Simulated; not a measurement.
Defect calculation, host Si

Level of theory: DFT PBE, scalar-relativistic, plane waves, PAW. Run with 420 eV cutoff, 2×2×2 k-mesh, shifted by half a step, Gaussian smearing of 0.01 eV, collinear spin in charge 0 alone.

Host crystal, relaxed:

```
Si
1.0
     0.00000    2.73505    2.73505
     2.73505    0.00000    2.73505
     2.73505    2.73505    0.00000
Si
2
Direct
  0.75000 0.75000 0.75000
  0.50000 0.50000 0.50000
```

Supercell of 32 atoms, rows in host cell vectors: -1 -1 3; -1 -1 -1; 3 -1 -1. Atoms relax at the host's cell from a start displaced at random by 0.06 Å near the defect, so other minima may exist. The cell is small, so energies carry finite-size errors of tenths of an eV. The host's Kohn–Sham gap is 0.61 eV. Atoms are taken from and returned to the elements' standard states. Charged cells are corrected for image charges with the computed static dielectric tensor (mean 13.0) and aligned with the host's potential at far atoms (alignment terms reach 0.45 eV; the program doubts the alignment in some charges, where it is up to 0.45 eV). No band-filling term is added, and the Fermi level counts from the host's valence band top.

Spin-orbit coupling is left out, which matters for the bands and energies of heavy elements.

The defect is a foreign atom on a Si site at (0.750, 0.750, 0.750) of the host cell.

```tsv
charge	E_f at the valence band top (eV)	over the neutral state (eV)	moment (μB)	largest move (Å)	atoms near the site
+1	1.27	-0.33	0.00	0.26	4 Si at 2.63 Å
0	1.60	0.00	0.50	0.27	4 Si at 2.64 Å
```

Among the charges computed the stable one is +1 at the valence band top, changing to 0 at 0.33 eV. In charge 0 the cell has partly filled bands: a level of the defect may be part filled, the carrier may sit in the host's bands, or levels may cross between the k points, so transitions that involve it are doubtful. Without the alignment that the program doubts, the level (+1/0) would lie at 0.78 eV, outside the gap, so these runs don't decide whether the defect changes charge there. Fractional moments come from partly filled bands of the small cell.

**Question.** Which element is it? Judge by the nearest distance in charge 0 and covalent radii.
A. Fe
B. K
C. As
D. Y
E. Bi

**Answer.** E. The nearest neighbour is Si at 2.64 Å, and the summed covalent radii with Si are 2.30 Å for As, 2.59 Å for Bi, 2.43 Å for Fe, 3.14 Å for K, 3.01 Å for Y, so Bi fits best. Bonds can miss such sums by a tenth of an ångström or more.

Cost: 3 runs of about 8.7 core-minutes in all, on Arm Neoverse V2 (shared hosts).